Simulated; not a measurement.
This is a one-shot G0W0 calculation with the program on Zn2SeS (R3m) from a database of computed structures; the level of theory is G0W0@r2SCAN with 317 empty bands, a screening cutoff of 140 eV and a 4×4×4 mesh, norm-conserving potentials. The cell was relaxed beforehand with r2SCAN.

Input file:
```yaml
crystal:
  lattice:
    - [1.9539220139, 1.1280974007, 6.3872668826]
    - [-1.9539220139, 1.1280974007, 6.3872668826]
    - [0.0, -2.2561948014, 6.3872668826]
  atoms:
    - { symbol: Zn, position: [0.0037738626, 0.0037738626, 0.0037738626] }
    - { symbol: Zn, position: [0.4963944496, 0.4963944496, 0.4963944496] }
    - { symbol: Se, position: [0.624441102, 0.624441102, 0.624441102] }
    - { symbol: S, position: [0.1253895859, 0.1253895859, 0.1253895859] }
kpoints:
  mp_grid: { grid: [4, 4, 4] }
hamiltonian:
  xc: r2scan
  pseudopotentials: { kind: nc }
scf:
  occupations: { method: fixed }
gw:
  n_empty_bands: 317
  ecut_chi: 140
  qp_bands: [v2, c2]
  qp_kpoints: band_edges
  screening: { model: contour_deformation }
```

Command: `dft run input.yaml --threads 2 --pin off --max-ram 3686MiB --backend cpu --events-out ev --progress --plain --runs-dir out`.

Question: It ran on 2 threads of Intel(R) Xeon(R) 6975P-C (Granite Rapids) (shared host). About how long did it take, and what peak of host memory did it reach?

Answer: About 15 min, with a peak of 2.4 GiB.

Question: What will the output look like, and what does it show?

Answer: Abridged output:
```
Pseudopotential: Zn, nc, valence charge 20, recommended cutoff 1306.14654 eV (normal)
Pseudopotential: Se, nc, valence charge 16, recommended cutoff 1230 eV (normal)
Pseudopotential: S, nc, valence charge 6, recommended cutoff 770 eV (normal)
Functional definition: r2SCAN
Crystal: 4 atoms, lattice volume = 84.473 Å³
Basis set: ecut = 1306.14654 eV, 9085 PW (Γ)
Bands: 38, of which v1, the nominal top of the filled ones, is band 31 counted from 1 (30 counted from 0)
Symmetry: 6 space group operations
Space group: R3m (ITA 160)
k-points: 13 of 64 (time reversal used)
SCF iter   1: HF=-16913.776912 eV  Δρ=8.25e-2  dr2=4.11e0
preconditioner: auto → Resta (q_TF=auto, 2.591 Å⁻¹)  ε∞=4.3  [insulator: Δε(μ)=0.836 eV  ℏωp=24.2 eV]
SCF iter   2: HF=-16912.591319 eV  Δρ=2.38e-2  dr2=4.46e-1
SCF iter   3: HF=-16912.515152 eV  Δρ=8.45e-3  dr2=5.18e-2
SCF iter   4: HF=-16912.515255 eV  Δρ=2.47e-3  dr2=5.85e-3
SCF iter   5: HF=-16912.515737 eV  Δρ=4.52e-4  dr2=1.74e-4
SCF iter   6: HF=-16912.515866 eV  Δρ=1.63e-4  dr2=1.65e-5
SCF iter   7: HF=-16912.515876 eV  Δρ=7.53e-5  dr2=2.24e-6
SCF iter   8: HF=-16912.515873 eV  Δρ=2.19e-5  dr2=2.16e-7
SCF iter   9: HF=-16912.515864 eV  Δρ=3.49e-6  dr2=1.34e-8
SCF 1 converged in 9 iterations: F = -16912.515864 eV  dr2 = 1.34e-8
SCF converged after 9 iterations
Free energy (F): -16912.515864 eV
Fermi energy:    7.525824 eV
--- G₀W₀: contour deformation, 7 samples at zero and on the imaginary axis and 1 off it, 64 q-points, 317 empty bands' worth ---
    ik  band        ε_KS         Σx   Σc(E_QP)       V_xc       Z   E_QP_lin       E_QP  E_QP is
     0    30      7.5258   -22.3020     2.2456   -19.4579  0.7843     6.9227     6.9273  root
     0    31      7.5258   -22.3020     2.2456   -19.4579  0.7843     6.9227     6.9273  root
     0    32      9.5676    -9.0368    -3.9253   -13.1913  0.8088     9.7973     9.7968  root
     0    33     10.8811    -8.6212    -4.0936   -13.0922  0.8073    11.2602    11.2586  root
     3    30      6.8571   -21.9086     2.3231   -18.9700  0.7793     6.2366     6.2416  root
     3    31      6.9877   -21.6333     2.3169   -18.6837  0.7811     6.3496     6.3550  root
     3    32     10.9481    -8.6680    -4.0890   -13.0916  0.8042    11.2839    11.2826  root
     3    33     11.8478    -7.8854    -3.9886   -12.1811  0.8061    12.1560    12.1549  root
     6    30      6.4738   -21.1537     2.3424   -18.1709  0.7779     5.8277     5.8334  root
     6    31      6.5554   -21.0559     2.3811   -18.0160  0.7782     5.8904     5.8966  root
     6    32     10.7406    -8.2360    -3.9033   -12.4338  0.8085    11.0360    11.0350  root
     6    33     10.8905    -7.5391    -3.6520   -11.3743  0.8147    11.0741    11.0738  root
     7    30      7.4144   -21.9521     2.2330   -19.1113  0.7844     6.8017     6.8066  root
     7    31      7.4144   -21.9521     2.2330   -19.1113  0.7844     6.8017     6.8066  root
     7    32     10.3440    -9.2202    -3.9834   -13.4885  0.8019    10.6298    10.6288  root
     7    33     11.0442    -8.8051    -4.1018   -13.2716  0.8068    11.4103    11.4088  root
    11    30      5.5763   -20.4321     2.6334   -17.1040  0.7678     4.8737     4.8816  root
    11    31      5.8716   -20.0342     2.3753   -16.9777  0.7761     5.1833     5.1904  root
    11    32     11.7421    -8.0222    -3.9044   -12.2287  0.8072    12.0452    12.0442  root
    11    33     11.8675    -7.9317    -3.9123   -12.1286  0.8073    12.1532    12.1522  root
    12    30      7.2877   -21.4781     2.2073   -18.6517  0.7848     6.6635     6.6686  root
    12    31      7.2877   -21.4781     2.2073   -18.6517  0.7848     6.6635     6.6686  root
    12    32     10.7298    -8.3330    -4.2111   -12.8922  0.8008    11.0794    11.0779  root
    12    33     11.3018    -8.7921    -4.1693   -13.3187  0.8053    11.6606    11.6590  root
```
The trailing digits, and the zero of the energies, depend on the potentials and thresholds.

The points are ik 0 = (0, 0, 0) (Γ), ik 3 = (0, 1/4, 1/4), ik 6 = (0, -1/2, -1/2), ik 7 = (1/4, 1/4, 1/4), ik 11 = (1/4, -1/2, -1/4), ik 12 = (-1/2, -1/2, -1/2); band 31 is the last filled one.

The quasiparticle gap on this mesh is 2.87 eV (direct at Γ), against 2.04 eV from r2SCAN: +0.83 eV. Renormalisation factors Z lie between 0.77 and 0.81. The G0W0 figures hold for the stated bands, cutoff and mesh and aren't extrapolated.

The values are computed, spin-unpolarised, and not measurements.

The runs are scalar-relativistic, without spin-orbit coupling.

With a shallow d shell on the cation, G0W0 converges slowly in bands and cutoff, so these values are in doubt.
